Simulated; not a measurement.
The geometry is COD entry 1522858, unchecked; take it as a test cell. The listed cell was then made from it by scaling, straining or moving an atom.

An input for ZrPt₃: DFT, LDA, all-electron LAPW, scalar-relativistic.

Command: `dft run input.yaml --threads 1 --pin off --max-ram 4096MiB --backend cpu --events-out ev --progress --plain --runs-dir out` The run took 4 min on 1 thread of Arm Neoverse V1 (shared host), peak memory 1.1 GiB.

```yaml
crystal:
  lattice:
    - [3.99, 0.0, 0.0]
    - [0.0, 3.99, 0.0]
    - [0.0, 0.0, 4.0698]
  atoms:
    - { symbol: Zr, position: [0.0, 0.0, 0.0] }
    - { symbol: Pt, position: [0.0, 0.5, 0.5] }
    - { symbol: Pt, position: [0.5, 0.0, 0.5] }
    - { symbol: Pt, position: [0.5, 0.5, 0.0] }
kpoints:
  mp_grid: { grid: [9, 9, 9] }
  band_path:
    path:
      - [0.0, 0.0, 0.0]
      - [0.0, 0.5, 0.0]
      - [0.5, 0.5, 0.0]
      - [0.0, 0.0, 0.0]
      - [0.0, 0.0, 0.5]
      - [0.0, 0.5, 0.5]
      - [0.5, 0.5, 0.5]
      - [0.0, 0.0, 0.5]
      - [0.0, 0.5, 0.0]
    npoints: 5
scf:
  occupations: { method: fermi_dirac, width: 0.08 }
hamiltonian:
  xc: lda
  pseudopotentials: { kind: all_electron, lapw: { basis_error: 0.001 } }
output:
  forces: true
  stress: true
  eigenvalues: true
```

Set-up and iterations as logged by the program (the results part is left out, to be predicted):

```
LAPW: plane waves up to 8.252 Å⁻¹, error target 1.0e-3 eV per atom; small_component_spin mean_spin; Zr in spheres of 1.411 Å, 28 of its electrons in bands, Dirac shells []; Pt in spheres of 1.411 Å, 42 of its electrons in bands, Dirac shells []
Engine: dft
Pseudopotentials: kind: all_electron
Pseudopotential: Zr, LAPW, valence charge 28, Koelling and Harmon's equation, gaussian nucleus
Pseudopotential: Pt, LAPW, valence charge 42, Koelling and Harmon's equation, gaussian nucleus
Functional definition: SPW92
  exchange = slater_x
  correlation = pw_c
Crystal: 4 atoms, lattice volume = 64.792 Å³
Basis set: ecut = 259.42797264077143 eV, 619 PW (Γ), exchange–correlation at level 2
Bands: 93, of which v1, the nominal top of the filled ones, is band 77 counted from 1 (76 counted from 0)
Symmetry: 16 space group operations
Space group: P4/mmm (ITA 123), of the structure as read, at distance tolerance 4.0e-5 Å
k-points: 75 of 729
Non-local potential: Zr, projectors of the file, none
Non-local potential: Pt, projectors of the file, none
Initial density: superposition of atomic densities (chi_scale 0.1, normalization cell, long waves kept (reshape's long-wave potential 0.00 eV rms))
Initial wavefunctions: plane waves of lowest kinetic energy (no species holds an atomic orbital)
Functional: x = slater, c = lda
iter 1 solved again at ethr=1.25e-3 eV; its pass at ethr=1.00e-1 eV (dr2=1.93e0 eV) is discarded
SCF iter   1: F=—  HF=-1599865.657458 eV  |F-HF|=—  |Δ(HF+E_count)|=         —  Δρ=4.35e-2  dr2=1.93e0  ethr=1.25e-3  ⟨swp⟩=2.0  Hψ=42247  notcnv=0
SCF iter   2: F=—  HF=-1599864.603428 eV  |F-HF|=—  |Δ(HF+E_count)|=    1.05e0  Δρ=3.06e-2  dr2=1.36e0  ethr=1.25e-3  ⟨swp⟩=2.5  Hψ=20546  notcnv=0
iter 3 solved again at ethr=6.80e-5 eV; its pass at ethr=8.81e-4 eV (dr2=1.05e-1 eV) is discarded
SCF iter   3: F=—  HF=-1599863.616744 eV  |F-HF|=—  |Δ(HF+E_count)|=   9.87e-1  Δρ=1.20e-2  dr2=1.05e-1  ethr=6.80e-5  ⟨swp⟩=2.0  Hψ=34375  notcnv=0
SCF iter   4: F=—  HF=-1599863.565968 eV  |F-HF|=—  |Δ(HF+E_count)|=         —  Δρ=4.44e-3  dr2=1.58e-2  ethr=6.80e-5  ⟨swp⟩=2.0  Hψ=20279  notcnv=0
the basis was enlarged: its passes take 925.4 KiB over the memory plan, 1 of 1 planned eigensolver slots
SCF iter   5: F=—  HF=-1599863.564023 eV  |F-HF|=—  |Δ(HF+E_count)|=   1.94e-3  Δρ=3.46e-3  dr2=9.92e-3  ethr=1.02e-5  ⟨swp⟩=2.0  Hψ=20521  notcnv=0
SCF iter   6: F=—  HF=-1599863.566503 eV  |F-HF|=—  |Δ(HF+E_count)|=   2.48e-3  Δρ=2.53e-3  dr2=7.73e-3  ethr=6.44e-6  ⟨swp⟩=2.0  Hψ=20231  notcnv=0
SCF iter   7: F=—  HF=-1599863.562966 eV  |F-HF|=—  |Δ(HF+E_count)|=   3.54e-3  Δρ=1.10e-3  dr2=1.40e-3  ethr=5.02e-6  ⟨swp⟩=2.0  Hψ=19289  notcnv=0
SCF iter   8: F=—  HF=-1599863.562639 eV  |F-HF|=—  |Δ(HF+E_count)|=   3.27e-4  Δρ=4.05e-4  dr2=8.90e-5  ethr=9.09e-7  ⟨swp⟩=2.0  Hψ=20518  notcnv=0
SCF iter   9: F=—  HF=-1599863.562635 eV  |F-HF|=—  |Δ(HF+E_count)|=   4.36e-6  Δρ=1.70e-4  dr2=1.77e-5  ethr=5.78e-8  ⟨swp⟩=2.0  Hψ=20519  notcnv=0
SCF iter  10: F=—  HF=-1599863.562636 eV  |F-HF|=—  |Δ(HF+E_count)|=   9.56e-7  Δρ=4.35e-5  dr2=3.21e-6  ethr=1.15e-8  ⟨swp⟩=2.0  Hψ=20519  notcnv=0
SCF iter  11: F=—  HF=-1599863.562635 eV  |F-HF|=—  |Δ(HF+E_count)|=   5.10e-7  Δρ=1.28e-5  dr2=1.41e-7  ethr=2.08e-9  ⟨swp⟩=2.0  Hψ=20519  notcnv=0
SCF iter  12: F=—  HF=-1599863.562635 eV  |F-HF|=—  |Δ(HF+E_count)|=   2.33e-8  Δρ=1.17e-5  dr2=2.55e-7  ethr=9.17e-11  ⟨swp⟩=2.0  Hψ=20520  notcnv=0
SCF iter  13: F=-1599863.562635 eV  HF=-1599863.562635 eV  |F-HF|=8.89e-8  |Δ(HF+E_count)|=   7.89e-8  Δρ=5.69e-6  dr2=6.21e-8  ethr=9.17e-11  ⟨swp⟩=2.0  Hψ=20519  notcnv=0
```

Question: What pressure will this run report?

Answer: -8.17 GPa (positive in compression).

Question: Is there a band gap?

Answer: none: bands cross the Fermi level, a metal.
